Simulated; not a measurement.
Here is a calculation.

input.yaml

```yaml
crystal:
  lattice:
    - [2.9065, 0.0, 0.0]
    - [-1.45325, 2.5171028361, 0.0]
    - [0.0, 0.0, 2.8366]
  atoms:
    - { symbol: W, position: [0.0, 0.0, 0.0] }
    - { symbol: C, position: [0.6666666667, 0.3333333333, 0.5] }
kpoints:
  mp_grid: { grid: [10, 10, 9] }
  band_path:
    path:
      - [0.0, 0.0, 0.0]
      - [0.5, 0.0, 0.0]
      - [0.3333333333, 0.3333333333, 0.0]
      - [0.0, 0.0, 0.0]
      - [0.0, 0.0, 0.5]
      - [0.5, 0.0, 0.5]
      - [0.3333333333, 0.3333333333, 0.5]
      - [0.0, 0.0, 0.5]
    npoints: 8
scf:
  occupations: { method: fermi_dirac, width: 0.05 }
hamiltonian:
  xc: r2scan
  pseudopotentials: { kind: all_electron, lapw: { basis_error: 0.001 } }
output:
  forces: true
  stress: true
  eigenvalues: true
```

Potentials or basis: all-electron LAPW, scalar-relativistic.

Run with:

```console
$ dft run input.yaml --threads 1 --pin off --max-ram 3072MiB --backend cpu --events-out ev --progress --plain --runs-dir out
```

(1) Estimate the band gap along the path.

(2) What does it give for the pressure?

Results:

(1) none (metal or under the smearing width).

(2) 1.5 GPa.

Caveat: spin-orbit coupling is left out, which moves the levels of the heavy elements.

Timing: the r2SCAN band structure behind this (2 atoms in its input) took 31 s on one thread of Intel Xeon Platinum 8488C (Sapphire Rapids), with a peak memory of 0.45 GiB. The host was shared, so the time is rough. The program was a development build.
